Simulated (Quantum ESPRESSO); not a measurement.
Write the native input for Quantum ESPRESSO 7.5 that does the following.

- Task: single point
- Functional: PBEsol
- Potentials or basis: GBRV 1.5 PBEsol
- Cutoff: 612 eV
- Density cutoff: 4898 eV
- k mesh: 8 × 8 × 5
- Occupations: fermi-dirac, width 0.05 eV
- Spin: no spin polarisation
- Mixing beta: 0.5
- Most SCF iterations: 120
- SCF threshold: 6e-10 Ry

The system is HfS2.

```
Hf S
1.0
     3.63966    0.00000    0.00000
    -1.81983    3.15204    0.00000
     0.00000    0.00000    6.05556
Hf S
1 2
Direct
  0.00000 0.00000 0.00000
  0.33333 0.66667 0.23605
  0.66667 0.33333 0.76395
```

The cell is a database's computed one.

The input as run:

pw.in

```
&CONTROL
  calculation = 'scf'
  prefix = 'pwscf'
  outdir = './tmp'
  pseudo_dir = './pseudo'
  tprnfor = .true.
  tstress = .true.
  disk_io = 'low'
/
&SYSTEM
  ibrav = 0
  celldm(1) = 8
  nat = 3
  ntyp = 2
  ecutwfc = 45
  ecutrho = 360
  nbnd = 19
  occupations = 'smearing'
  smearing = 'fd'
  degauss = 0.00367493
/
&ELECTRONS
  conv_thr = 6d-10
  electron_maxstep = 120
  mixing_beta = 0.5
/
ATOMIC_SPECIES
Hf   178.4900 hf_pbesol_v1.uspp.F.UPF
S     32.0600 s_pbesol_v1.4.uspp.F.UPF
CELL_PARAMETERS alat
  0.8597460607263   0.0000000000000   0.0000000000000
 -0.4298730303632   0.7445619293869   0.0000000000000
  0.0000000000000   0.0000000000000   1.4304193248578
ATOMIC_POSITIONS crystal
Hf     0.0000000000    0.0000000000    0.0000000000
S      0.3333333333    0.6666666667    0.2360479500
S      0.6666666667    0.3333333333    0.7639520500
K_POINTS automatic
8 8 5 0 0 0
```

pp_density.in

```
&INPUTPP
  prefix = 'pwscf'
  outdir = './tmp'
  filplot = 'density.dat'
  plot_num = 0
/
&PLOT
  nfile = 1
  filepp(1) = 'density.dat'
  iflag = 3
  output_format = 6
  fileout = 'density.cube'
/
```

pp_potential.in

```
&INPUTPP
  prefix = 'pwscf'
  outdir = './tmp'
  filplot = 'potential.dat'
  plot_num = 11
/
&PLOT
  nfile = 1
  filepp(1) = 'potential.dat'
  iflag = 3
  output_format = 6
  fileout = 'potential.cube'
/
```

Potentials or basis: GBRV 1.5 PBEsol.

Launch:

```bash
$ OMP_NUM_THREADS=1 mpirun -n 2 pw.x -nk 2 -in pw.in > pw.out
$ OMP_NUM_THREADS=1 mpirun -n 1 pp.x -in pp_density.in > pp_density.out
$ OMP_NUM_THREADS=1 mpirun -n 1 pp.x -in pp_potential.in > pp_potential.out
```

It gave:

```json
{"Pressure": "-1.6 GPa", "Largest force": "0.039 eV/Å", "Band gap on the k mesh": "1.15 eV, indirect (least direct gap 1.86 eV)"}
```

Caveat: spin-orbit coupling is left out, which moves the levels of the heavy elements; an odd mesh through Γ misses points on the zone boundary, where band edges often lie; this functional lacks dispersion, which binds the layers, so the pressure and a relaxed spacing across them are unreliable.

Run time: 28 s on 2 MPI ranks on Intel(R) Xeon(R) 6975P-C (Granite Rapids), on a shared host, peak memory 0.52 GiB a rank.
